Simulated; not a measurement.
RbAu, DFT, PBEsol, PAW with the program's default frozen-core files, scalar-relativistic, run on 1 thread of Arm Neoverse V2 on a shared host.

Structure: COD 1517938, as refined from experiment and not relaxed. The listed cell was then made from it by scaling, straining or moving an atom.

Command: `dft run input.yaml --threads 1 --pin off --max-ram 3072MiB --backend cpu --events-out ev --progress --plain --runs-dir out`

```yaml
crystal:
  lattice:
    - [4.1251398638, 0.0, 0.0]
    - [0.0, 4.1251398638, 0.0]
    - [0.0, 0.0, 4.1251398638]
  atoms:
    - { symbol: Rb, position: [0.5, 0.5, 0.5] }
    - { symbol: Au, position: [0.0, 0.0, 0.0] }
kpoints:
  mp_grid: { grid: [9, 9, 9] }
scf:
  occupations: { method: fermi_dirac, width: 0.05 }
hamiltonian:
  xc: pbesol
  pseudopotentials: { kind: paw }
output:
  forces: true
  stress: true
  eigenvalues: true
  efg: { contact_densities: true }
```

Q: How large is the problem that the program sets up?

A: 35 irreducible k-points, 1357 plane waves at Γ, 18 bands.

Q: Estimate the wall time and the peak memory.

A: 4.3 s of wall time for 6 SCF iterations, with a peak of 0.39 GiB. Times on shared machines scatter by tens of per cent.

Q: And the same cell and mesh by crystal-made all-electron datasets, asked for forces, stress, eigenvalues, efg, on the same hardware?

A: 6.8 s, peak memory 0.48 GiB.
